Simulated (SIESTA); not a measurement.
BiBrO in SIESTA: the effect of functional

Crystal: BiBrO.

```
Bi Br O
1.0
     3.91600    0.00000    0.00000
     0.00000    3.91600    0.00000
     0.00000    0.00000    8.07700
Bi Br O
2 2 2
Direct
  0.50000 0.00000 0.84600
  0.00000 0.50000 0.15400
  0.50000 0.00000 0.34700
  0.00000 0.50000 0.65300
  0.50000 0.50000 0.00000
  0.00000 0.00000 0.00000
```

Alike in all runs:

```yaml
Program: SIESTA 5.4.2
Task: band structure
Basis: DZP (energy shift 0.003 Ry; two zetas on semicore shells)
Grid_cutoff: 800 Ry
Energy_shift: 0.003 Ry
k_mesh: 7 × 7 × 4
Occupations: fermi-dirac, width 0.05 eV
Spin: no spin polarisation
```

**Question.** One run gave: gap on the mesh 2.14 eV; pressure 10.9 GPa; largest force 1.20 eV/Å. Which functional did it use?
A. BLYP
B. LDA
C. PBEsol

**Answer.** A.

```tsv
functional	potentials or basis	gap on the mesh (eV)	pressure (GPa)	largest force (eV/Å)
PBEsol	PseudoDojo 0.4 standard (PBEsol files)	2.01	2.5	0.69
BLYP	PseudoDojo 0.4 standard (PBE files)	2.14	10.9	1.20
LDA	PseudoDojo 0.4 standard (LDA files)	1.99	-0.2	0.45
```

Caveats: spin-orbit coupling is left out, which as a rule narrows the gap of such compounds by several tenths of an eV; the basis of atomic orbitals isn't converged, which shifts pressures, moduli and gaps; the potentials were made for another functional, which shifts forces and pressure (some runs).

A k mesh can miss the band edges.

Not every run made on this cell is shown here.

Wall times with 6 atoms in the input: LDA band structure, 2.2 min on one thread of Intel Xeon Platinum 8375C (Ice Lake); PBEsol band structure, 2.4 min on one thread of Intel Xeon Platinum 8375C (Ice Lake); BLYP band structure, 4.5 min on one thread of Intel Xeon at 2.5 GHz (Skylake/Cascade Lake). Launch command of the longest: `siesta BiBrO.fdf > BiBrO.out 2>&1`. This isn't a like-for-like benchmark. The hosts were shared, so the times are rough.
